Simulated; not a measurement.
**C: a response run at many settings**

This session takes C and sets out to test how the response depends on the settings, sound and unsound.

The COD entry's cell or inner coordinates are ideal or old and differ from later refinements, so a difference from it is no clean test against experiment.

Method: DFT PBE+D3(BJ), scalar-relativistic, plane waves, PAW.

4 further runs of the same task are left out: 4 set aside as unsound or not needed.

## Step 1: The starting structure

Symmetry: P6_3/mmc, No. 194, hexagonal system. Conventional cell: a = 2.465 Å, b = 2.465 Å, c = 6.738 Å, α = 90.00°, β = 90.00°, γ = 120.00°. C (site symmetry -6m2) has 3 C at 1.42 Å as nearest neighbours.

As a file:

```cif
data_structure
_symmetry_space_group_name_H-M 'P 1'
_symmetry_Int_Tables_number 1
_cell_length_a 2.4650
_cell_length_b 2.4650
_cell_length_c 6.7384
_cell_angle_alpha 90.000
_cell_angle_beta 90.000
_cell_angle_gamma 120.000
_cell_volume 35.46
loop_
_atom_site_label
_atom_site_type_symbol
_atom_site_fract_x
_atom_site_fract_y
_atom_site_fract_z
_atom_site_occupancy
C1 C 0.00000 0.00000 0.00250 1
C2 C 0.00000 0.00000 0.50250 1
C3 C 0.33333 0.66667 0.00250 1
C4 C 0.66667 0.33333 0.50250 1
```

This cell was relaxed beforehand with the same method: volume 8.86 Å³/atom, gap on the mesh none (metal).

## Step 2: The reference run: phonons at Γ

Contents of input.yaml:

```yaml
crystal:
  lattice:
    - [2.4649796689, 0.0, 0.0]
    - [-1.2324898345, 2.1347350131, 0.0]
    - [0.0, 0.0, 6.7384331569]
  atoms:
    - { symbol: C, position: [0.0, 0.0, 0.0025] }
    - { symbol: C, position: [0.0, 0.0, 0.5025] }
    - { symbol: C, position: [0.3333333333, 0.6666666667, 0.0025] }
    - { symbol: C, position: [0.6666666667, 0.3333333333, 0.5025] }
basis:
  ecutwfc: 420
kpoints:
  mp_grid: { grid: [18, 18, 6] }
hamiltonian:
  xc: pbe
  dispersion: d3bj
scf:
  occupations: { method: fermi_dirac, width: 0.15 }
output:
  eigenvalues: true
phonons:
  method: dfpt
```

Command:

```sh
dft run input.yaml --threads 1 --pin off --max-ram 3072MiB --backend cpu --events-out ev --progress --plain --runs-dir out
```

What it wrote (excerpt; [...] marks lines left out):

```text
Warning: crystal.symmetry: narrowed to the stabiliser of the run's FFT grids — unitary ops 24 → 12. A phonons.method: dfpt run fills in the rows of the dynamical matrix that it does not solve by its symmetry operations, which is exact only for operations that map its FFT grids onto [...]
Warning: RAYON_NUM_THREADS=1 ignored (pool sized by the plan → 1); use --threads N
[...]
Pseudopotentials: kind: paw
Pseudopotential: C, paw, valence charge 4, recommended cutoff 420 eV (normal), C.paw
Functional definition: PBE
[...]
Crystal: 4 atoms, lattice volume = 35.458 Å³
Basis set: ecut = 420 eV, 665 PW (Γ), exchange–correlation on 36×36×96 points (8 copies of the dense FFT grid, shifted against one another)
Bands: 12, of which v1, the nominal top of the filled ones, is band 8 counted from 1 (7 counted from 0)
Symmetry: 24 space group operations
k-points: 524 of 1944 (irreducible under 2 space group operations, time reversal used)
[...]
SCF iter   1: F=—  HF=-1004.341537 eV  |F-HF|=—  |Δ(HF+E_count)|=         —  Δρ=2.60e-3  dr2=2.01e-3  ethr=1.77e-3  ⟨swp⟩=5.4  Hψ=33994  notcnv=0
[...]
SCF iter   7: F=-1004.342068 eV  HF=-1004.342068 eV  |F-HF|=1.36e-12  |Δ(HF+E_count)|=  4.32e-10  Δρ=1.45e-7  dr2=3.27e-12  ethr=1.00e-12  ⟨swp⟩=5.0  Hψ=32927  notcnv=0
[...]
SCF converged after 7 iterations
Free energy (F): -1004.342068 eV
[...]
E sigma→0 (E₀):  -1004.339472 eV
Entropy (-TS):   -0.005193 eV (-1.298 meV/atom)
Fermi energy:    6.941686 eV
[...]
--- Band table (eV; the first three rows and the last of 524) ---
  k-point 0: bands = ["-12.7140", "-12.4234", "-1.5649", "0.3597", "3.9143", "3.9143", "3.9313", "3.9313", "11.1879", "15.2768", "15.2768", "15.3251"]
[...]
--- Phonons (Γ-DFPT): 4 representative perturbations + reference, on 524 of 1944 k-points (Σ response iterations 12) ---
  ASR residual: 1.080e-4 → 0.000e0 eV/Å²; symmetrization residual: 4.452e-7 eV/Å²
  The last average, over the group as it would stand without the narrowing to the FFT grids, took up to 2.132e-14 eV/Å² of the zone centre's force constants
  pairwise dispersion correction: d3bj (s6 = 1.0, s8 = 0.7875, a1 = 0.4289, a2_bohr = 4.4407), with the weights of each atom's references fixed at the reference crystal's, and the forces and stress that the weights' published response gives there kept as a pressure on the atom's counted [...]
  ASR residual per site (eV/Å²): 1.08e-4 1.08e-4 8.61e-5 8.61e-5
  Γ frequencies (cm⁻¹): 0.00 0.00 0.00 38.38 38.38 119.92 866.40 870.67 1558.54 1558.54 1562.84 1562.84
  non-analytic LO–TO correction: not included (Born effective charges unavailable; polar crystals: no LO–TO splitting at Γ)
```

Wall time 31 s (1 thread of AMD EPYC 9R45 (Zen 5), shared host); peak memory 1 GiB.

The optical modes at Γ, the three translations left out (i: imaginary):

```csv
cm⁻¹,modes
38,2
120,1
866,1
871,1
1559,2
1563,2
```

## Step 3: The same with k mesh 6×6×2

Changes to input.yaml since step 2:

```diff
@@ -13,3 +13,3 @@
 kpoints:
-  mp_grid: { grid: [18, 18, 6] }
+  mp_grid: { grid: [6, 6, 2] }
 hamiltonian:
```

Command:

```sh
dft run input.yaml --threads 1 --pin off --max-ram 3072MiB --backend cpu --events-out ev --progress --plain --runs-dir out
```

What it wrote (excerpt; [...] marks lines left out):

```text
Warning: crystal.symmetry: narrowed to the stabiliser of the run's FFT grids — unitary ops 24 → 12. A phonons.method: dfpt run fills in the rows of the dynamical matrix that it does not solve by its symmetry operations, which is exact only for operations that map its FFT grids onto [...]
Warning: RAYON_NUM_THREADS=1 ignored (pool sized by the plan → 1); use --threads N
[...]
[... 3 set-up lines as earlier in the session ...]
[...]
Crystal: 4 atoms, lattice volume = 35.458 Å³
Basis set: ecut = 420 eV, 665 PW (Γ), exchange–correlation on 36×36×96 points (8 copies of the dense FFT grid, shifted against one another)
Bands: 12, of which v1, the nominal top of the filled ones, is band 8 counted from 1 (7 counted from 0)
[... 1 set-up line as earlier in the session ...]
k-points: 26 of 72 (irreducible under 2 space group operations, time reversal used)
[...]
E sigma→0 (E₀):  -1004.267250 eV
Entropy (-TS):   -0.035754 eV (-8.938 meV/atom)
Fermi energy:    6.929333 eV
[...]
--- Band table (eV; the first three rows and the last of 26) ---
  k-point 0: bands = ["-12.7144", "-12.4239", "-1.5653", "0.3595", "3.9140", "3.9140", "3.9310", "3.9310", "11.1871", "15.2763", "15.2763", "15.3246"]
[...]
--- Phonons (Γ-DFPT): 4 representative perturbations + reference, on 26 of 72 k-points (Σ response iterations 12) ---
  ASR residual: 1.580e-4 → 0.000e0 eV/Å²; symmetrization residual: 5.490e-7 eV/Å²
  The last average, over the group as it would stand without the narrowing to the FFT grids, took up to 2.132e-14 eV/Å² of the zone centre's force constants
  pairwise dispersion correction: d3bj (s6 = 1.0, s8 = 0.7875, a1 = 0.4289, a2_bohr = 4.4407), with the weights of each atom's references fixed at the reference crystal's, and the forces and stress that the weights' published response gives there kept as a pressure on the atom's counted [...]
  ASR residual per site (eV/Å²): 1.58e-4 1.58e-4 1.43e-4 1.43e-4
  Γ frequencies (cm⁻¹): 0.00 0.00 0.00 14.62 14.62 97.50 857.63 867.21 1436.53 1436.53 1438.28 1438.28
  non-analytic LO–TO correction: not included (Born effective charges unavailable; polar crystals: no LO–TO splitting at Γ)
```

It took 2.1 s on 1 thread of AMD EPYC 9R45 (Zen 5), shared host; peak memory 0.4 GiB.

## Step 4: Trial: occupations gaussian, width 0.005 eV

Changes to input.yaml since step 3:

```diff
@@ -13,3 +13,3 @@
 kpoints:
-  mp_grid: { grid: [6, 6, 2] }
+  mp_grid: { grid: [18, 18, 6] }
 hamiltonian:
@@ -18,3 +18,3 @@
 scf:
-  occupations: { method: fermi_dirac, width: 0.15 }
+  occupations: { method: gaussian, width: 0.005 }
 output:
```

Command:

```sh
dft run input.yaml --threads 1 --pin off --max-ram 3072MiB --backend cpu --events-out ev --progress --plain --runs-dir out
```

What it wrote (excerpt; [...] marks lines left out):

```text
Warning: crystal.symmetry: narrowed to the stabiliser of the run's FFT grids — unitary ops 24 → 12. A phonons.method: dfpt run fills in the rows of the dynamical matrix that it does not solve by its symmetry operations, which is exact only for operations that map its FFT grids onto [...]
Warning: RAYON_NUM_THREADS=1 ignored (pool sized by the plan → 1); use --threads N
[...]
[... 3 set-up lines as earlier in the session ...]
[...]
Crystal: 4 atoms, lattice volume = 35.458 Å³
Basis set: ecut = 420 eV, 665 PW (Γ), exchange–correlation on 36×36×96 points (8 copies of the dense FFT grid, shifted against one another)
Bands: 12, of which v1, the nominal top of the filled ones, is band 8 counted from 1 (7 counted from 0)
[... 1 set-up line as earlier in the session ...]
k-points: 524 of 1944 (irreducible under 2 space group operations, time reversal used)
[...]
E sigma→0 (E₀):  -1004.338737 eV
Entropy (-TS):   -0.000009 eV (-0.002 meV/atom)
Fermi energy:    6.928121 eV
[...]
--- Band table (eV; the first three rows and the last of 524) ---
  k-point 0: bands = ["-12.7140", "-12.4235", "-1.5649", "0.3596", "3.9142", "3.9142", "3.9312", "3.9312", "11.1879", "15.2767", "15.2767", "15.3250"]
[...]
--- Phonons (Γ-DFPT): 4 representative perturbations + reference, on 524 of 1944 k-points (Σ response iterations 12) ---
  ASR residual: 7.515e-6 → 0.000e0 eV/Å²; symmetrization residual: 5.962e-7 eV/Å²
  The last average, over the group as it would stand without the narrowing to the FFT grids, took up to 1.421e-14 eV/Å² of the zone centre's force constants
  pairwise dispersion correction: d3bj (s6 = 1.0, s8 = 0.7875, a1 = 0.4289, a2_bohr = 4.4407), with the weights of each atom's references fixed at the reference crystal's, and the forces and stress that the weights' published response gives there kept as a pressure on the atom's counted [...]
  ASR residual per site (eV/Å²): 7.51e-6 7.51e-6 3.80e-6 3.80e-6
  Γ frequencies (cm⁻¹): 0.00 0.00 0.00 19.10 19.10 25.17 853.21 870.74 1475.35 1475.35 1478.71 1478.71
  non-analytic LO–TO correction: not included (Born effective charges unavailable; polar crystals: no LO–TO splitting at Γ)
```

Wall time 30 s (1 thread of AMD EPYC 9R45 (Zen 5), shared host); peak memory 1 GiB.

## Step 5: Changed: finite displacements of 0.003 Å in the cell itself

Changes to input.yaml since step 4:

```diff
@@ -18,3 +18,3 @@
 scf:
-  occupations: { method: gaussian, width: 0.005 }
+  occupations: { method: fermi_dirac, width: 0.15 }
 output:
@@ -22,2 +22,5 @@
 phonons:
-  method: dfpt
+  method: fd
+  amplitude: 0.003
+  supercell: [1, 1, 1]
+  dielectric: false
```

Command:

```sh
dft run input.yaml --threads 1 --pin off --max-ram 3072MiB --backend cpu --events-out ev --progress --plain --runs-dir out
```

What it wrote (excerpt; [...] marks lines left out):

```text
[...]
SCF converged after 7 iterations
Free energy (F): -1004.342068 eV
[...]
E sigma→0 (E₀):  -1004.339472 eV
Entropy (-TS):   -0.005193 eV (-1.298 meV/atom)
Fermi energy:    6.941686 eV
[...]
--- Forces (eV/Å), atoms counted from 1 ---
  atom   1  C      0.00000000     0.00000000     0.00000000
  atom   2  C      0.00000000    -0.00000000     0.00000000
  atom   3  C     -0.00000000    -0.00000000     0.00000000
  atom   4  C     -0.00000000     0.00000000     0.00000000
[...]
--- Band table (eV; the first three rows and the last of 148) ---
  k-point 0: bands = ["-12.7140", "-12.4234", "-1.5649", "0.3597", "3.9143", "3.9143", "3.9313", "3.9313", "11.1879", "15.2768", "15.2768", "15.3251", "15.3251"]
[...]
--- Phonons: 4 displaced members + reference (amplitude 0.003 Å, Σ member SCF iterations 30) ---
  symmetry images taken by strict's conditions (phonons.symmetry_images: auto; settled by no image being taken that strict refuses)
  ASR residual: 4.187e-4 → 0.000e0 eV/Å²; symmetrization residual: 1.144e-5 eV/Å²
  pairwise dispersion correction: d3bj (s6 = 1.0, s8 = 0.7875, a1 = 0.4289, a2_bohr = 4.4407), with the weights of each atom's references fixed at the reference crystal's, and the forces and stress that the weights' published response gives there kept as a pressure on the atom's counted [...]
  largest component of a force at the reference: 1.5e-16 eV/Å
  ASR residual per site (eV/Å²): 4.10e-4 4.10e-4 4.19e-4 4.19e-4
  Γ frequencies (cm⁻¹): 0.00 0.00 0.00 38.38 38.38 119.89 866.38 870.65 1558.54 1558.54 1562.84 1562.84
  density of states and harmonic sums: on the 29×29×9 q-mesh, interpolated from the force constants of a 1×1×1 supercell (no non-analytic term)
  largest difference from the sums on the solved wave vectors: F 4.67e-1 eV, S 4.21e-4 and C_V 2.49e-4 eV/K
[...]
```

It took 31 s on 1 thread of AMD EPYC 9R45 (Zen 5), shared host; peak memory 0.63 GiB.

## Step 6: Trial: occupations gaussian, width 0.3 eV

Changes to input.yaml since step 5:

```diff
@@ -18,3 +18,3 @@
 scf:
-  occupations: { method: fermi_dirac, width: 0.15 }
+  occupations: { method: gaussian, width: 0.3 }
 output:
@@ -22,5 +22,2 @@
 phonons:
-  method: fd
-  amplitude: 0.003
-  supercell: [1, 1, 1]
-  dielectric: false
+  method: dfpt
```

Command:

```sh
dft run input.yaml --threads 1 --pin off --max-ram 3072MiB --backend cpu --events-out ev --progress --plain --runs-dir out
```

What it wrote (excerpt; [...] marks lines left out):

```text
[...]
SCF converged after 8 iterations
Free energy (F): -1004.341109 eV
[...]
E sigma→0 (E₀):  -1004.339701 eV
Entropy (-TS):   -0.002817 eV (-0.704 meV/atom)
Fermi energy:    6.933950 eV
[...]
--- Band table (eV; the first three rows and the last of 524) ---
  k-point 0: bands = ["-12.7140", "-12.4234", "-1.5649", "0.3597", "3.9143", "3.9143", "3.9313", "3.9313", "11.1880", "15.2768", "15.2768", "15.3251"]
[...]
--- Phonons (Γ-DFPT): 4 representative perturbations + reference, on 524 of 1944 k-points (Σ response iterations 12) ---
  ASR residual: 3.136e-5 → 0.000e0 eV/Å²; symmetrization residual: 4.261e-7 eV/Å²
  The last average, over the group as it would stand without the narrowing to the FFT grids, took up to 2.842e-14 eV/Å² of the zone centre's force constants
  pairwise dispersion correction: d3bj (s6 = 1.0, s8 = 0.7875, a1 = 0.4289, a2_bohr = 4.4407), with the weights of each atom's references fixed at the reference crystal's, and the forces and stress that the weights' published response gives there kept as a pressure on the atom's counted [...]
  ASR residual per site (eV/Å²): 1.37e-5 1.37e-5 3.14e-5 3.14e-5
  Γ frequencies (cm⁻¹): 0.00 0.00 0.00 38.50 38.50 119.80 866.44 870.73 1558.38 1558.38 1562.12 1562.12
  non-analytic LO–TO correction: not included (Born effective charges unavailable; polar crystals: no LO–TO splitting at Γ)
```

It took 32 s on 1 thread of AMD EPYC 9R45 (Zen 5), shared host; peak memory 1 GiB.

[end of part 1 of 2]
